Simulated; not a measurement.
**HfS2: the effect of functional**

HfS2:

```
CELL_PARAMETERS angstrom
3.68756 0.00000 0.00000
-1.84378 3.19352 0.00000
0.00000 0.00000 6.13525
ATOMIC_POSITIONS crystal
Hf 0.00000 0.00000 0.00000
S 0.33333 0.66667 0.23605
S 0.66667 0.33333 0.76395
```

The cell is a database's computed one.

The cell isn't the ideal one: volume scaled by 1.04.

Alike in all runs:

```yaml
Program: an electronic-structure code
Task: single point
Potentials_or_basis: all-electron LAPW, scalar-relativistic
Basis_error_allowed: 0.002 eV/atom
k_mesh: 8 × 8 × 5
Occupations: fermi-dirac, width 0.05 eV
Spin: no spin polarisation
```

**Question.** One run gave: gap on the mesh 1.08 eV; pressure -7.0 GPa; largest force 0.65 eV/Å. Which functional did it use?
A. LDA
B. PBEsol
C. r2SCAN

**Answer.** A.

```csv
functional,cutoff,gap on the mesh (eV),pressure (GPa),largest force (eV/Å)
LDA,227 eV (chosen from the basis error),1.08,-7.0,0.65
PBEsol,226 eV (chosen from the basis error),1.15,-4.7,0.46
r2SCAN,226 eV (chosen from the basis error),1.56,-2.9,0.40
```

Caveats: spin-orbit coupling is left out, which moves the levels of the heavy elements; an odd mesh through Γ misses points on the zone boundary, where band edges often lie; this functional lacks dispersion, which binds the layers, so the pressure and a relaxed spacing across them are unreliable (some runs).

Wall time of the runs with 3 atoms in the input: LDA single point, 3.7 s; PBEsol single point, 3.9 s; r2SCAN single point, 4.6 s. They ran on 2 threads of AMD EPYC 9R45 (Zen 5). Launch command: `dft run input.yaml --threads 2 --pin off --max-ram 6144MiB --backend cpu --events-out ev --progress --plain --runs-dir out`. Each time covers all that its run computed. The hosts were shared, so the times are rough. The program was a development build.
